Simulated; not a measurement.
# Bands of YNi2

```xyz
6
Lattice="0.0000 3.5850 3.5850 3.5850 0.0000 3.5850 3.5850 3.5850 0.0000" Properties=species:S:1:pos:R:3 pbc="T T T"
Y     3.5850    3.5850    3.5850
Y     5.3775    5.3775    5.3775
Ni    0.8962    0.8962    0.8962
Ni    0.8962    2.6888    2.6888
Ni    2.6887    2.6887    0.8962
Ni    2.6888    0.8962    2.6887
```

Atom numbers follow the list: Y1, Y2, Ni3, Ni4, Ni5, Ni6.

The cell is COD entry 1538660, as deposited and not checked against the literature; nothing was relaxed.

Level of theory: DFT, PBE, all-electron LAPW, scalar-relativistic.

Settings: a Γ-centred 8×8×8 k mesh, Fermi–Dirac smearing of 0.08 eV, basis error target 0.5 meV/atom, spin-polarised from start moments Ni3 1.5, Ni4 1.5, Ni5 1.5, Ni6 1.5 μB (the moments died away, and the run ended non-magnetic).

Points in fractions of the reciprocal vectors of this cell: Γ (0, 0, 0), X (0.5, 0, 0.5), U (0.625, 0.25, 0.625), K (0.375, 0.375, 0.75), L (0.5, 0.5, 0.5), W (0.5, 0.25, 0.75). The path joins them by straight lines in the order Γ–X–U–K–Γ–L–W–X; legs that retrace an earlier one aren't tabulated. Energies are in eV from the Fermi level.

Q: Metal or insulator at this level of theory?

A: No gap opens: metallic or semimetallic.

Q: Tabulate bands 61 to 68, counted from the lowest band of the run, along the path.

A: 
```
k (1/Å)  point  band 61  band 62  band 63  band 64  band 65  band 66  band 67  band 68
   0.00      Γ    -1.00    -1.00    -0.14    -0.14    -0.14    -0.08    -0.08    -0.08
   0.22           -0.73    -0.62    -0.51    -0.51    -0.38    -0.01     0.06     0.38
   0.44           -1.01    -0.74    -0.74    -0.68    -0.53     0.23     0.61     0.83
   0.66           -1.00    -0.88    -0.88    -0.79    -0.40     0.29     1.16     1.16
   0.88      X    -0.92    -0.92    -0.92    -0.92    -0.06    -0.06     1.27     1.27
   0.95           -0.98    -0.94    -0.92    -0.87    -0.09    -0.04     1.23     1.33
   1.03           -1.03    -0.99    -0.90    -0.81    -0.15     0.04     1.14     1.48
   1.11           -1.08    -1.06    -0.88    -0.75    -0.22     0.17     1.05     1.61
   1.19      U    -1.13    -1.12    -0.86    -0.69    -0.28     0.33     0.97     1.60
   1.32           -1.18    -1.14    -0.83    -0.64    -0.28     0.29     1.06     1.50
   1.45           -1.20    -1.15    -0.81    -0.61    -0.26     0.19     1.19     1.36
   1.59           -1.18    -1.14    -0.83    -0.64    -0.28     0.29     1.06     1.50
   1.72      K    -1.13    -1.12    -0.86    -0.69    -0.28     0.33     0.97     1.60
   1.96           -1.16    -1.10    -0.80    -0.50    -0.42     0.75     0.82     1.33
   2.19           -1.07    -0.73    -0.72    -0.55    -0.38     0.44     0.47     0.87
   2.42           -0.90    -0.55    -0.52    -0.41    -0.25    -0.13    -0.02     0.40
   2.65      Γ    -1.00    -1.00    -0.14    -0.14    -0.14    -0.08    -0.08    -0.08
   2.84           -0.75    -0.75    -0.42    -0.33    -0.33    -0.08     0.11     0.30
   3.03           -1.02    -0.80    -0.80    -0.08     0.00     0.15     0.15     0.63
   3.22           -1.03    -0.84    -0.84    -0.08     0.33     0.61     0.61     0.81
   3.41      L    -1.04    -0.84    -0.84    -0.08     0.66     0.66     0.67     0.96
   3.57           -1.06    -0.87    -0.84    -0.22     0.12     0.68     0.81     1.03
   3.72           -1.11    -1.02    -0.84    -0.46    -0.22     0.53     1.10     1.10
   3.88           -1.20    -1.15    -0.81    -0.61    -0.26     0.19     1.19     1.36
   4.03      W    -1.19    -1.19    -0.73    -0.73    -0.10    -0.10     1.36     1.36
   4.14           -1.15    -1.15    -0.76    -0.76    -0.09    -0.09     1.35     1.35
   4.25           -1.07    -1.07    -0.81    -0.81    -0.07    -0.07     1.32     1.32
   4.36           -0.99    -0.99    -0.87    -0.87    -0.06    -0.06     1.29     1.29
   4.47      X    -0.92    -0.92    -0.92    -0.92    -0.06    -0.06     1.27     1.27
```

Run time: the run behind this (6 atoms in its input) needed 2.5 min of wall time on 2 threads (processor not recorded). The program was a development build.
